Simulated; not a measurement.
## WO₃: holes, doping and thermopower

Plane-wave DFT, PBEsol, scalar-relativistic PAW potentials, cutoff 420 eV, no spin-orbit coupling; no spin polarisation. WO₃ in space group Pm-3m, which needn't be the usual phase of this composition. Boltzmann transport at 300 K in rigid bands with one relaxation time, bands interpolated from the k mesh 10×10×10; values are means over x, y, z.

| holes (cm⁻³) | size of S (μV/K) | σ/τ (Ω⁻¹ m⁻¹ s⁻¹) |
| --- | --- | --- |
| 10^18 | 768.1 | 1.44e+16 |
| 10^19 | ? | 1.44e+17 |
| 10^20 | 371.5 | 1.44e+18 |
| 10^21 | 174.6 | 1.44e+19 |

Task: Take the lowest doping as non-degenerate: get the effective density of states and the masses, and predict the missing S.

Result: For parabolic bands and one τ, |S| = (k_B/e)(5/2 − η) with k_B/e = 86.17 μV/K and n = N e^η. The first row gives η = -6.41, N = 61.02×10¹⁹ cm⁻³ and, from N = 2.509×10¹⁹ cm⁻³ × m_d^(3/2), a density-of-states mass of 8.39 mₑ (all valleys and bands together). σ/τ = ne²/m_c gives a conductivity mass of 1.95 mₑ; m_d is 4.3 times m_c, the sign of several valleys, several bands or anisotropy. A decade of doping costs (k_B/e) ln 10 = 198.4 μV/K, which predicts 570 μV/K; the run gave 569.8. The gas is still far from degenerate, so the rule holds. At 10^21 cm⁻³ the rule would give 173 μV/K against 174.6. Scattering that depends on energy changes the 5/2, and whether such doping can be reached wasn't computed.

Spin-orbit coupling, left out, matters for bands of heavy elements.

Cost: about 2.3 core-minutes for the runs cited, on AMD EPYC 7R43 (Zen 3) (shared hosts).